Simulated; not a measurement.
RuPbO3, space group Pm-3m, a scan of the Hubbard U

Program: the DFT code, driven from Python.

The cells in order, each with its output:

```python
import dft as az
import numpy as np

OCCUPATIONS = 'fermi_dirac'
SIGMA = 0.2
SCF_TOL = 1e-05
MESH = (5, 5, 5)


def count_gap(report):
    # lowest empty less highest filled band, counting bands; zero where they overlap
    return max(report.get('gap_by_band_count_ev') or 0.0, 0.0)
```

```python
system = (
    az.Lattice.cubic(4.000143)
    .space_group(221)
    .atom('Ru', (0.0, 0.0, 0.0))
    .atom('Pb', (0.5, 0.5, 0.5))
    .atom('O', (0.0, 0.0, 0.5))
)

job = (
    system.calculation()
    .basis(24 * az.Ry)
    .occupations(OCCUPATIONS, width=SIGMA)
    .functional(az.Functional.PBESOL)
    .scf(tolerance=SCF_TOL, self_checks='high')
    .kpoints(mesh=MESH, center='gamma')
    .band_table()
)
rows = []
for u in [0.0, 1.5, 3.0, 4.5, 6.0]:
    r = job.hubbard('Ru', 'd', u_eff=u, double_counting='amf').run().report
    shell = r['hubbard']['n_scf']
    rows.append((u, count_gap(r), sum(shell) / len(shell), r['n_iterations']))
print('      U_eff eV  gap by band count eV  Ru d occupation (projector)      iterations')
for row in rows:
    print(f'{str(row[0]):>14s}  {row[1]:20.3f}  {row[2]:27.4f}  {row[3]:14d}')
print('eigenvalues of the first occupation matrix at the last U, by spin:')
for channel in r['hubbard']['n_eig'][0]:
    print('  ', ' '.join(f'{n:.3f}' for n in channel))
```

    DeckWarning: basis.ecutwfc = 326.536634951856 eV is below the records' recommended 420 eV, and the density's cutoff is lower with it unless basis.ecutrho_ratio is high enough to keep the records' density cutoff: compare with a run at a higher cutoff
          U_eff eV  gap by band count eV  Ru d occupation (projector)      iterations
               0.0                 0.000                       6.3653               7
               1.5                 0.000                       6.3554               7
               3.0                 0.000                       6.3470               7
               4.5                 0.000                       6.3397               7
               6.0                 0.000                       6.3330               7
    eigenvalues of the first occupation matrix at the last U, by spin:
       0.324 0.324 0.840 0.840 0.840

Reading the output:
- The cutoff lies under the one recommended for these potentials.
- No spin polarisation was allowed.
- U, its shell and the double counting are chosen to explore, and aren't derived for this compound.
- The mesh is modest for a metal, so energies can be off by several to tens of meV an atom and pressures by half a GPa or more; differences at equal mesh fare better.
- A gap by band count of zero or less means overlapping bands, a metal.
- A Hubbard U without spin forces both spins into the same orbitals, which can open a gap or pick a state that a spin-polarised run wouldn't.
- The structure comes from a database of computed cells and needn't be a stable or known phase.
- Levels are Kohn-Sham eigenvalues on this mesh, without spin-orbit coupling.
- Warnings are shown shortened and without file and line.
- Shell occupations and the effect of U depend on the projectors; a run with no .spin step is spin-unpolarised, and each U may end in a state that isn't the lowest.
- Finished in 10 s on 1 thread of Intel(R) Xeon(R) Platinum 8259CL CPU @ 2.50GHz (Skylake/Cascade Lake), on a shared host, peak memory 0.41 GiB.
